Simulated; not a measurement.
Start of a relaxation, (001) slab as cut from the bulk (NbP₂, C2/m (No. 12), (0 0 1) face):

```
CELL_PARAMETERS angstrom
3.28336 0.00000 0.00000
-1.64168 4.44542 0.00000
0.00000 0.00000 26.42885
ATOMIC_POSITIONS crystal
P 0.32930 0.65860 0.28378
P 0.08290 0.16579 0.29679
Nb 0.48920 0.97840 0.36534
P 0.77401 0.54802 0.39043
P 0.05038 0.10077 0.44063
Nb 0.33520 0.67040 0.46572
P 0.74150 0.48300 0.53428
P 0.49510 0.99019 0.54729
Nb 0.90140 0.80280 0.61584
P 0.18621 0.37242 0.64093
P 0.46258 0.92517 0.69113
Nb 0.74740 0.49479 0.71622
```

Level of theory: DFT PBE, scalar-relativistic, plane waves, PAW. Cutoff 420 eV; k points 11×8×1 on the computed 12-atom cell (Γ-centred); Gaussian smearing, width 0.10 eV; no spin polarisation. The cell repeats along c with a dipole correction in the vacuum.

All atoms are free. The cell is fixed. Force threshold 0.02 eV/Å.

| step | E − E_final (eV) | largest force (eV/Å) |
| --- | --- | --- |
| 1 | 1.245 | 1.444 |
| 2 | 1.039 | 0.986 |
| 3 | 0.904 | 0.498 |
| 4 | 0.805 | 0.297 |
| 5 | 0.628 | 0.760 |
| 6 | 0.398 | 1.095 |
| 7 | 0.194 | 0.531 |
| 8 | 0.071 | 0.543 |
| 9 | 0.040 | 0.469 |
| 10 | 0.004 | 0.150 |
| 11 | 0.004 | 0.236 |
| 12 | 0.000 | 0.014 |
| 13 | 0.000 | 0.013 |

(1) What is the final structure?

Results:

(1)
```yaml
crystal:
  lattice:
    - [3.28336, 0.00000, 0.00000]
    - [-1.64168, 4.44542, 0.00000]
    - [0.00000, 0.00000, 26.42885]
  atoms:
    - { symbol: P, position: [0.36882, 0.73821, 0.27330] }
    - { symbol: P, position: [0.17661, 0.35294, 0.31966] }
    - { symbol: Nb, position: [0.49573, 0.99120, 0.36289] }
    - { symbol: P, position: [0.77777, 0.55533, 0.39348] }
    - { symbol: P, position: [0.05913, 0.11865, 0.44098] }
    - { symbol: Nb, position: [0.34555, 0.69092, 0.46774] }
    - { symbol: P, position: [0.75183, 0.50342, 0.53588] }
    - { symbol: P, position: [0.50290, 0.00580, 0.54946] }
    - { symbol: Nb, position: [0.91850, 0.83702, 0.61897] }
    - { symbol: P, position: [0.19473, 0.38971, 0.62714] }
    - { symbol: P, position: [0.36265, 0.72504, 0.70449] }
    - { symbol: Nb, position: [0.64096, 0.28210, 0.69440] }
```

Cost: 1 run of about 13 core-minutes, on Intel Xeon 6975P-C (Granite Rapids) (shared hosts).